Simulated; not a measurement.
Crystal: ZrGeSe.

```xyz
6
Lattice="3.6900 0.0000 0.0000 0.0000 3.6900 0.0000 0.0000 0.0000 8.2400" Properties=species:S:1:pos:R:3 pbc="T T T"
Zr    1.8450    0.0000    6.0317
Zr    0.0000    1.8450    2.2083
Se    1.8450    0.0000    3.1477
Se    0.0000    1.8450    5.0923
Ge    1.8450    1.8450    0.0000
Ge    0.0000    0.0000    0.0000
```

- Program: an electronic-structure code
- Task: relaxation of cell and atoms
- Functional: r2SCAN
- Potentials or basis: built-in PAW
- Cutoff: 500 eV (not typed: the program's choice for these potentials)
- k mesh: 7 × 7 × 4
- Occupations: fermi-dirac, width 0.05 eV
- Spin: no spin polarisation
- Hubbard terms: Zr d U = 5 eV

At the start: volume 18.70 Å³/atom.

Problem. Where does the relaxation end?

Solution. It ends after 8 steps and the volume is 20.16 Å³/atom (+7.8 %); space group P4/nmm (No. 129, to 0.05 Å).

Step by step:
```
step  energy change (eV)  largest force (eV/Å)  volume (Å³)
   1              0.0000                0.8683       112.20
   2             -0.0641                0.9336       128.96
   3             -0.2350                0.3337       124.18
   4             -0.2693                0.0178       121.04
   5             -0.2701                0.0334       120.96
   6             -0.2704                0.0105       120.93
   7             -0.2704                0.0010       120.99
   8             -0.2737                0.0006       120.99
```

Final structure:
```yaml
crystal:
  lattice:
    - [3.78503, 0.00000, 0.00000]
    - [0.00000, 3.78503, 0.00000]
    - [0.00000, 0.00000, 8.44504]
  atoms:
    - { symbol: Zr, position: [0.50000, 0.00000, 0.74160] }
    - { symbol: Zr, position: [0.00000, 0.50000, 0.25840] }
    - { symbol: Se, position: [0.50000, 0.00000, 0.37722] }
    - { symbol: Se, position: [0.00000, 0.50000, 0.62278] }
    - { symbol: Ge, position: [0.50000, 0.50000, 0.00000] }
    - { symbol: Ge, position: [0.00000, 0.00000, 0.00000] }
```

Caveat: the plane-wave basis is chosen anew once the cell has moved, so the energies of steps on either side of that aren't comparable; the PAW data sets come from PBE, with cores solved anew for the run's functional, which leaves a small shift of forces and pressure.

Timing: the r2SCAN+U cell relaxation behind this (6 atoms in its input) took 2.7 min of wall time on 2 threads of Arm Neoverse V1, with a peak memory of 0.95 GiB. Command: `dft run input.yaml --threads 2 --pin off --max-ram 5632MiB --backend cpu --events-out ev --progress --plain --runs-dir out`. The host was shared, and the program was a development build.
